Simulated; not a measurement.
# Ge (ST12): relaxing cell and atoms and phonons

The task, for Ge (ST12): 3 runs in a chain (relaxing cell and atoms and phonons).

Computed with an electronic-structure code (DFT r2SCAN, scalar-relativistic, plane waves, PAW, unless a step's input says otherwise).

**What was measured.**

Ge-III is a metastable tetragonal form of germanium, obtained on release of pressure. The values here were measured on a recovered sample that had been cut from a single-crystalline ingot and had become a slightly textured polycrystal [1].

Rietveld refinement of its X-ray diffraction pattern confirmed the tetragonal structure and gave a = 5.927 ± 0.002 Å and c = 6.969 ± 0.006 Å, similar to earlier reports for this phase [1]. The cell volume is 244.8 ± 0.5 Å³ for 12 atoms [1], which makes Ge-III roughly 10% denser than ordinary diamond-type germanium. The atoms occupy two inequivalent sites, one on the special position (x, x, 0) and the other in a general position [1], so a calculation has four free internal coordinates to relax along with a and c. The enantiomorphic space group P4₁2₁2 describes the mirror image of the same structure and must give the same energy and phonon frequencies.

Raman spectra taken at several spots on the same sample showed a low group of lines (88, 99 and 149 cm⁻¹), a middle group (185, 191, 212, 228 and 244 cm⁻¹) and a separate line at 273 cm⁻¹ [1]. Diamond-type germanium has a single first-order Raman line, at a higher frequency than any of these, so the nine peaks are best compared with zone-centre modes of Ge-III. Their intensities changed strongly from spot to spot [1], which makes the positions a better test of a calculation than the relative heights.

A tenth peak, at 300 cm⁻¹ [1], is doubtful as a mode of Ge-III. It coincides with the first-order line of diamond-type germanium and may come from a remnant of that phase, so it should not be used to judge the highest calculated frequency.

Sources

[1] "Dramatic Changes in Thermoelectric Power of Germanium under Pressure: Printing n–p Junctions by Applied Stress" (2017, doi:10.1038/srep44220)

Compared below:

From “Dramatic Changes in Thermoelectric Power of Germanium under Pressure: Printing n–p Junctions by Applied Stress”, 2017, pmc:5349603, for a bulk crystal of Ge: Raman line 88 cm⁻¹.

From “Properties of the exotic metastable ST12 germanium allotrope”, 2017, pmc:5216117, for a bulk crystal of Ge: lattice constant a 5.93284 ± 0.00006 Å; lattice constant c 6.9797 ± 0.0001 Å.

The runs below are set against these values where they give the same quantity.

## Step 1: The system as given

The structure is tetragonal, space group P4_32_12 (No. 96). Conventional cell: a = 5.927 Å, b = 5.927 Å, c = 6.969 Å, α = 90.00°, β = 90.00°, γ = 90.00°. Ge (site symmetry 2) is surrounded by 4 Ge at 2.48 to 2.50 Å. Ge (site symmetry 1) has 4 Ge at 2.48 to 2.50 Å as nearest neighbours.

Coordinates:

```
Ge
1.0
     5.92700    0.00000    0.00000
     0.00000    5.92700    0.00000
     0.00000    0.00000    6.96900
Ge
12
Cartesian
  0.5394 0.5394 0.0000
  2.4241 3.5029 5.2268
  5.3876 5.3876 3.4845
  3.5029 2.4241 1.7423
  1.0254 2.2404 1.7701
  0.7231 3.9889 0.0279
  4.9016 3.6866 5.2546
  5.2039 1.9381 3.5124
  3.9889 0.7231 6.9411
  3.6866 4.9016 1.7144
  1.9381 5.2039 3.4566
  2.2404 1.0254 5.1989
```

## Step 2: Cell and atoms relaxed at 0 GPa

Contents of input.yaml:

```yaml
crystal:
  lattice:
    - [5.927, 0.0, 0.0]
    - [0.0, 5.927, 0.0]
    - [0.0, 0.0, 6.969]
  atoms:
    - { symbol: Ge, position: [0.091, 0.091, 0.0] }
    - { symbol: Ge, position: [0.409, 0.591, 0.75] }
    - { symbol: Ge, position: [0.909, 0.909, 0.5] }
    - { symbol: Ge, position: [0.591, 0.409, 0.25] }
    - { symbol: Ge, position: [0.173, 0.378, 0.254] }
    - { symbol: Ge, position: [0.122, 0.673, 0.004] }
    - { symbol: Ge, position: [0.827, 0.622, 0.754] }
    - { symbol: Ge, position: [0.878, 0.327, 0.504] }
    - { symbol: Ge, position: [0.673, 0.122, 0.996] }
    - { symbol: Ge, position: [0.622, 0.827, 0.246] }
    - { symbol: Ge, position: [0.327, 0.878, 0.496] }
    - { symbol: Ge, position: [0.378, 0.173, 0.746] }
scf:
  occupations: { method: gaussian, width: 0.01 }
output:
  forces: true
  stress: true
  eigenvalues: true
  write_density: true
  write_potential: true
  elf: true
  volumetric_format: npy
hamiltonian:
  xc: r2scan
basis:
  ecutwfc: 450
kpoints:
  mp_grid: { grid: [6, 6, 6] }
relax:
  f_tol: 0.001
  max_steps: 60
  cell: { stress_tol: 0.02, p_target: 0 }
```

Run with:

```sh
$ dft run input.yaml --threads 4 --pin off --max-ram 10240MiB --backend cpu --events-out ev --progress --plain --runs-dir out
```

What it wrote:

```text
Warning: basis.ecutwfc = 450 eV is below the records' recommended 500 eV, and the density's cutoff is lower with it unless basis.ecutrho_ratio is high enough to keep the records' density cutoff: compare with a run at a higher cutoff
Warning: RAYON_NUM_THREADS=4 ignored (pool sized by the plan → 4); use --threads N
Engine: dft, x86_64-unknown-linux-gnu
Pseudopotentials: kind: paw
Pseudopotential: Ge, paw, valence charge 14, recommended cutoff 500 eV (meta_gga), Ge.paw
Functional definition: r2SCAN
  parameter k0 = 0.174
  parameter k1 = 0.065
  parameter a1 = 4.9479
  exchange = r2scan_x(k0 = k0, k1 = k1, a1 = a1)
  correlation = r2scan_c
Crystal: 12 atoms, lattice volume = 244.816 Å³
Basis set: ecut = 450 eV, 5301 PW (Γ), exchange–correlation on 180×180×200 points (64 copies of the dense FFT grid, shifted against one another)
Bands: 101, of which v1, the nominal top of the filled ones, is band 84 counted from 1 (83 counted from 0)
Symmetry: 8 space group operations
Space group: P43212 (ITA 96), of the structure as read, at distance tolerance 6.3e-5 Å
k-points: 40 of 216 (time reversal used)
Non-local potential: Ge, projectors of the file, l = 0: 2, l = 1: 2, l = 2: 3, l = 3: 1
PAW form: soft (Blöchl's): semilocal exchange-correlation on the pseudo side does not see the compensation charge
PAW frozen core: Ge, regenerated for the run's functional (the file was generated under x = pbe(κ = 0.804, μ = 0.2195149727645171), c = pbe(β = 0.06672455060314922))
PAW one-centre angular grid: Ge, 590 points (default); XC on 160 Gauss nodes
Initial density: superposition of atomic densities (neutral atoms: chi_scale 0, normalization atom), corrected by the library's trained network
Initial wavefunctions: pseudopotential atomic-orbital guess
Functional: x = r2scan, c = r2scan; τ floored in thin density (d = 2e-4 eV/Å³)
SCF iter   1: F=—  HF=-51632.560547 eV  |F-HF|=—  |Δ(HF+E_count)|=         —  Δρ=7.84e-3  dr2=6.67e-2  dr2_τ=2.22e-2  ethr=1.77e-3  ⟨swp⟩=6.0  Hψ=14334  notcnv=0  defer=25
preconditioner: auto → Resta (q_TF=auto, 2.562 Å⁻¹)  ε∞=2.7  [insulator: Δε(μ)=0.783 eV  Ē_g=23.333 eV  σ=0.010 eV  W_gap=1.00  n_scr=80 (ndim 8)  ℏωp=30.8 eV  f_vac=0.000  D(μ)=0.00/eV (n_scr^D=0)  ε∞_Penn≈2.7]
SCF iter   2: F=—  HF=-51632.647758 eV  |F-HF|=—  |Δ(HF+E_count)|=   8.72e-2  Δρ=2.85e-3  dr2=1.34e-2  dr2_τ=1.93e-4  ethr=3.97e-5  ⟨swp⟩=2.0  Hψ=8272  notcnv=0  defer=448
SCF iter   3: F=—  HF=-51632.650750 eV  |F-HF|=—  |Δ(HF+E_count)|=   2.99e-3  Δρ=1.86e-3  dr2=5.76e-3  dr2_τ=5.46e-5  ethr=8.00e-6  ⟨swp⟩=3.0  Hψ=6945  notcnv=0  defer=448
SCF iter   4: F=—  HF=-51632.652260 eV  |F-HF|=—  |Δ(HF+E_count)|=   1.51e-3  Δρ=7.95e-4  dr2=1.02e-3  dr2_τ=9.36e-6  ethr=3.43e-6  ⟨swp⟩=2.0  Hψ=3824  notcnv=0  defer=448
SCF iter   5: F=—  HF=-51632.652530 eV  |F-HF|=—  |Δ(HF+E_count)|=   2.70e-4  Δρ=1.65e-4  dr2=4.01e-5  dr2_τ=4.71e-7  ethr=6.04e-7  ⟨swp⟩=2.0  Hψ=4539  notcnv=0  defer=448
SCF iter   6: F=—  HF=-51632.652462 eV  |F-HF|=—  |Δ(HF+E_count)|=   6.78e-5  Δρ=2.28e-5  dr2=7.82e-7  dr2_τ=8.60e-9  ethr=2.39e-8  ⟨swp⟩=2.0  Hψ=4552  notcnv=0  defer=448
SCF iter   7: F=-51632.652463 eV  HF=-51632.652463 eV  |F-HF|=9.29e-8  |Δ(HF+E_count)|=   4.72e-7  Δρ=5.27e-6  dr2=5.52e-8  dr2_τ=6.42e-10  ethr=5.95e-11  ⟨swp⟩=13.1  Hψ=32692  notcnv=0
SCF 1 converged in 7 iterations: F = -51632.652463 eV  dr2 = 5.52e-8
relax step   1: F+E_penalty+E_count = -51632.65246272 eV  Δ(F+E_penalty+E_count) = +0.000e0 eV  max|allowed force component| = 2.044e-1 eV/Å  Δτ_max = 0.0000 Å  P = +0.951 GPa  Ω = 244.816 Å³  (7 SCF iters, dr2 threshold 1.00e-7 eV, accepted)
[... from here on, the SCF cycles and remarks between the steps are left out ...]
relax step   2: F+E_penalty+E_count = -51632.69016516 eV  Δ(F+E_penalty+E_count) = -3.770e-2 eV  max|allowed force component| = 9.861e-2 eV/Å  Δτ_max = 0.1179 Å  P = -0.765 GPa  Ω = 255.267 Å³  energy of the carried Pulay correction = -4.098e-3 eV  (7 SCF iters, dr2 threshold 1.20e-6 eV, accepted)
relax step   3: F+E_penalty+E_count = -51632.73188105 eV  Δ(F+E_penalty+E_count) = -4.172e-2 eV  max|allowed force component| = 3.400e-2 eV/Å  Δτ_max = 0.0386 Å  P = -0.144 GPa  Ω = 251.532 Å³  energy of the carried Pulay correction = -2.666e-3 eV  (6 SCF iters, dr2 threshold 1.20e-6 eV, accepted)
relax step   4: F+E_penalty+E_count = -51632.73334700 eV  Δ(F+E_penalty+E_count) = -1.466e-3 eV  max|allowed force component| = 1.554e-2 eV/Å  Δτ_max = 0.0072 Å  P = -0.005 GPa  Ω = 250.793 Å³  energy of the carried Pulay correction = -2.378e-3 eV  (5 SCF iters, dr2 threshold 1.24e-7 eV, accepted)
relax step   5: F+E_penalty+E_count = -51632.73352027 eV  Δ(F+E_penalty+E_count) = -1.733e-4 eV  max|allowed force component| = 3.676e-3 eV/Å  Δτ_max = 0.0020 Å  P = -0.005 GPa  Ω = 250.818 Å³  energy of the carried Pulay correction = -2.388e-3 eV  (5 SCF iters, dr2 threshold 1.51e-8 eV, accepted)
relax step   6: F+E_penalty+E_count = -51632.73353172 eV  Δ(F+E_penalty+E_count) = -1.146e-5 eV  max|allowed force component| = 1.574e-3 eV/Å  Δτ_max = 0.0006 Å  P = +0.004 GPa  Ω = 250.801 Å³  energy of the carried Pulay correction = -2.381e-3 eV  (5 SCF iters, dr2 threshold 8.45e-10 eV, accepted)
relax step   7: F+E_penalty+E_count = -51632.73352791 eV  Δ(F+E_penalty+E_count) = +3.806e-6 eV  max|allowed force component| = 3.219e-5 eV/Å  Δτ_max = 0.0003 Å  P = +0.000 GPa  Ω = 250.815 Å³  energy of the carried Pulay correction = -2.387e-3 eV  (5 SCF iters, dr2 threshold 1.55e-10 eV, accepted)
relax step   8: F+E_penalty+E_count = -51632.73587838 eV  Δ(F+E_penalty+E_count) = -2.350e-3 eV  max|allowed force component| = 3.301e-5 eV/Å  Δτ_max = 0.0000 Å  P = -0.002 GPa  Ω = 250.815 Å³  stress off target by 3.99e-3 GPa  SCF on the basis re-selected at this cell (its energy is not comparable with the rows above)  (7 SCF iters)
basis re-selected at this cell: Δ(F+E_penalty+E_count) = -2.350e-3 eV, ΔP = -0.002 GPa vs the last step (what re-selecting the basis moved, of the pressure what is left beyond the Pulay correction that the steps carried, after the strain that the cell walked since its last selection, with what the two solves' SCF thresholds leave and, on support functions, any second-order correction that the steps lacked; it is no measure of the basis error at this ecutwfc). This SCF's stress stands 3.99e-3 GPa from its target on what of the cell is left free (relax.cell.stress_tol is 2.00e-2 GPa) and its largest allowed force component is 3.30e-5 eV/Å (relax.f_tol is 1.00e-3 eV/Å): within both
SCF converged after 7 iterations
Free energy (F): -51632.735878 eV
Harris-Foulkes:  -51632.735878 eV  (|F-HF|=1.46e-11)
Internal energy: -51632.735878 eV  (E = F + TS)
E sigma→0 (E₀):  -51632.735878 eV
Fermi energy:    9.158868 eV
--- Per-component energies (eV) ---
  E_band       = -1736.162513
  E_kinetic    = 1330.134088
  E_local      = -28148.794656  (includes V_loc(G=0)·N_el)
  E_nonlocal   = 5030.373647
  E_hartree    = 12355.134515
  E_xc         = -828.997290
  E_vxc        = -813.979300  (∫ρ·V_xc dr)
  E_paw        = -24400.031148  (= ΣΔE_a)
  E_vpaw       = -3889.599666  (= ΣTr[D̂ρ^β])
  E_aug_tail   = 0.000129  (compensation charges beyond the density's cutoff)
  E_vtau       = 45.434112  (kinetic-family band-sum trace: ∫τ·v_τ [+ j·A + Jᵃ·Aᵃ] dr)
  E_ewald      = -16957.525974
  E_core_change = -13.029189  (= ΣΔE_core)
  E_smearing   = -0.000000  (= −TS)
  E_closure    = -0.000000  (closes the sum)
  Σ components = -51632.735878   (vs F -51632.735878, Δ=0.00e0)
--- Forces (eV/Å), atoms counted from 1 ---
  atom   1  Ge     0.00000303     0.00000303    -0.00000000
  atom   2  Ge    -0.00000303     0.00000303     0.00000000
  atom   3  Ge    -0.00000303    -0.00000303    -0.00000000
  atom   4  Ge     0.00000303    -0.00000303     0.00000000
  atom   5  Ge    -0.00003301     0.00000109     0.00002605
  atom   6  Ge    -0.00000109    -0.00003301     0.00002605
  atom   7  Ge     0.00003301    -0.00000109     0.00002605
  atom   8  Ge     0.00000109     0.00003301     0.00002605
  atom   9  Ge    -0.00003301    -0.00000109    -0.00002605
  atom  10  Ge    -0.00000109     0.00003301    -0.00002605
  atom  11  Ge     0.00003301     0.00000109    -0.00002605
  atom  12  Ge     0.00000109    -0.00003301    -0.00002605
  max |Σ_I F_I| component: 2.10e-16 eV/Å
--- Stress (GPa, compression-positive) ---
       -0.001663      -0.000000       0.000000
       -0.000000      -0.001663       0.000000
        0.000000       0.000000      -0.003988
  P = ⅓ Tr σ = -0.0024 GPa (-0.024 kbar)
--- Band table (eV; the first three rows and the last of 40) ---
  k-point 0: bands = ["-16.1263", "-16.0970", "-16.0970", "-16.0823", "-16.0739", "-16.0739", "-16.0727", "-16.0591", "-16.0591", "-16.0512", "-16.0484", "-16.0483", "-16.0418", "-16.0225", "-16.0043", "-16.0026", "-16.0026", "-15.9807", "-15.9756", "-15.9756", "-15.9692", "-15.9690", "-15.9690", "-15.9665", "-15.9390", "-15.9374", "-15.9372", "-15.9372", "-15.9321", "-15.9084", "-15.9084", "-15.8992", "-15.8876", "-15.8870", "-15.8870", "-15.8723", "-15.8717", "-15.8717", "-15.8688", "-15.8658", "-15.8565", "-15.8353", "-15.8353", "-15.8323", "-15.8156", "-15.8156", "-15.8070", "-15.8070", "-15.7958", "-15.7892", "-15.7869", "-15.7783", "-15.7721", "-15.7684", "-15.7684", "-15.7683", "-15.7557", "-15.7210", "-15.7210", "-15.7062", "-4.1370", "-1.6936", "-1.6936", "-0.7567", "-0.0286", "-0.0072", "-0.0072", "2.2967", "2.7264", "2.7264", "2.8371", "3.4162", "4.8504", "5.0532", "5.0532", "5.5541", "5.5835", "6.0514", "6.0514", "6.8902", "7.7637", "7.8203", "7.8203", "8.5334", "10.5278", "10.7638", "10.7638", "11.7445", "12.6997", "12.7729", "12.7979", "13.1849", "13.3649", "13.3649", "13.9520", "13.9520", "14.9212", "15.1550", "15.5928", "15.5928", "15.8794"]
[... 3 lines left out ...]
--- Relaxed structure (7 steps of the walk, 7 accepted, 1 SCFs on fresh bases) ---
  F+E_penalty+E_count = -51632.73587838 eV   max|allowed force component| = 3.301e-5 eV/Å   (the final SCF, on the basis selected at the relaxed cell)
  cell:  # Å, volume = 250.8150 Å³
    - [5.949281897169479, 5.01796930465854e-34, -3.3892460321623655e-18]
    - [5.01796930465854e-34, 5.949281897169479, 7.02517790874063e-33]
    - [-3.9850945837927315e-18, 8.26024377358081e-33, 7.086378983605382]
  atoms:
    - { symbol: Ge, position: [0.08456387781877558, 0.08456387781877558, -1.9062019351164358e-19] }
    - { symbol: Ge, position: [0.4154361221812244, 0.5845638778187755, 0.75] }
    - { symbol: Ge, position: [0.9154361221812244, 0.9154361221812244, 0.5] }
    - { symbol: Ge, position: [0.5845638778187755, 0.4154361221812244, 0.25] }
    - { symbol: Ge, position: [0.16935767130487267, 0.3728220215360706, 0.24445011927728996] }
    - { symbol: Ge, position: [0.12717797846392945, 0.6693576713048726, -0.005549880722710026] }
    - { symbol: Ge, position: [0.8306423286951271, 0.6271779784639294, 0.7444501192772901] }
    - { symbol: Ge, position: [0.8728220215360706, 0.33064232869512733, 0.49445011927728993] }
    - { symbol: Ge, position: [0.6693576713048726, 0.12717797846392945, 1.00554988072271] }
    - { symbol: Ge, position: [0.6271779784639294, 0.8306423286951271, 0.25554988072271007] }
    - { symbol: Ge, position: [0.33064232869512733, 0.8728220215360706, 0.5055498807227101] }
    - { symbol: Ge, position: [0.3728220215360706, 0.16935767130487264, 0.7555498807227099] }
```

Run time: 6.4 min. Hardware: 4 threads of Intel Xeon Platinum 8375C at 2.90GHz (Ice Lake), shared host; peak memory 1.7 GiB.

Relaxation path:

| step | energy from step 1 (eV/cell) | largest force component (eV/Å) | pressure (GPa) | volume (Å³) |
| --- | --- | --- | --- | --- |
| 1 | 0.0000 | 0.2044 | 0.95 | 244.82 |
| 2 | -0.0377 | 0.0986 | -0.76 | 255.27 |
| 3 | -0.0794 | 0.0340 | -0.14 | 251.53 |
| 4 | -0.0809 | 0.0155 | -0.01 | 250.79 |
| 5 | -0.0811 | 0.0037 | -0.01 | 250.82 |
| 6 | -0.0811 | 0.0016 | 0.00 | 250.80 |
| 7 | -0.0811 | 0.0000 | 0.00 | 250.81 |
| 8 | -0.0834 | 0.0000 | 0.00 | 250.81 |

Step 1 is the start. Step 8 repeats the geometry before it on a plane-wave basis chosen anew for that cell, so its energy need not be comparable with the rows above. The cutoff lies under the recommended one, as the log warns, so the cell and pressures carry a basis error.

«Before» is this run's own start.

|  | before | after | change |
| --- | --- | --- | --- |
| a (Å) | 5.927 | 5.949 | +0.4 % |
| b (Å) | 5.927 | 5.949 | +0.4 % |
| c (Å) | 6.969 | 7.086 | +1.7 % |
| volume (Å³/atom) | 20.40 | 20.90 | +2.5 % |
| shortest distance (Å) | 2.484 | 2.483 | 0.0 % |
| space group (0.01 Å) | P4_32_12 | P4_32_12 | same |

Forces and stress were held to the start's 8 operations: a distortion of lower symmetry was not tested.

Density in a lattice plane of the grid's cell (edges 5.95 and 5.95 Å, at 0.006 of the third edge), which holds Ge.

Ten even steps from ' ' (0.03 e/Å³) to '@' (42.26 e/Å³):
```
                                                
                                                
                                                
                                                
      ..                                        
    ==##==..                                    
  ..==%%++..                                    
    ......                                      
                                                
                                                
                                                
                                                
                                                
                                                
                                                
                                ....            
  ..::..                      ==@@++..          
  ++@@++..                    ==@@++..          
  --**==                      ......            
                                                
```
Columns run along the first of these edges and rows up along the second, over one cell in 24 and 20 even steps from the bottom left corner. Atoms in the plane (fractional): Ge at (0.08, 0.08), Ge at (0.13, 0.67), Ge at (0.67, 0.13).

ELF in the same plane.

Values, 12 rows by 12 columns:
```
0.51 0.59 0.63 0.50 0.12 0.06 0.28 0.49 0.48 0.37 0.23 0.33
0.59 0.61 0.58 0.53 0.23 0.05 0.10 0.24 0.26 0.12 0.06 0.23
0.38 0.19 0.17 0.38 0.44 0.14 0.05 0.08 0.08 0.05 0.10 0.36
0.34 0.03 0.01 0.32 0.51 0.26 0.07 0.05 0.05 0.06 0.20 0.45
0.39 0.21 0.20 0.39 0.48 0.22 0.07 0.06 0.05 0.06 0.19 0.46
0.45 0.44 0.44 0.42 0.23 0.09 0.06 0.09 0.09 0.05 0.07 0.25
0.16 0.28 0.28 0.16 0.06 0.05 0.11 0.28 0.33 0.17 0.05 0.06
0.16 0.25 0.25 0.12 0.04 0.06 0.26 0.53 0.55 0.46 0.23 0.11
0.38 0.39 0.44 0.35 0.11 0.14 0.42 0.40 0.32 0.38 0.52 0.48
0.31 0.13 0.31 0.42 0.21 0.25 0.41 0.19 0.01 0.17 0.56 0.63
0.14 0.05 0.12 0.38 0.22 0.25 0.41 0.20 0.02 0.18 0.59 0.58
0.31 0.14 0.31 0.37 0.14 0.14 0.45 0.39 0.34 0.38 0.58 0.51
```
Columns run along the first of these edges and rows up along the second, over one cell in 12 and 12 even steps from the bottom left corner. Atoms in the plane (fractional): Ge at (0.08, 0.08), Ge at (0.13, 0.67), Ge at (0.67, 0.13).

Both are smooth fields of the valence electrons: close to the nuclei they are not physical.

Maxima of ELF outside the ion cores: 0.79 on the Ge–Ge line, 1.2 Å from Ge.

(Part 1 of 3 ends here.)
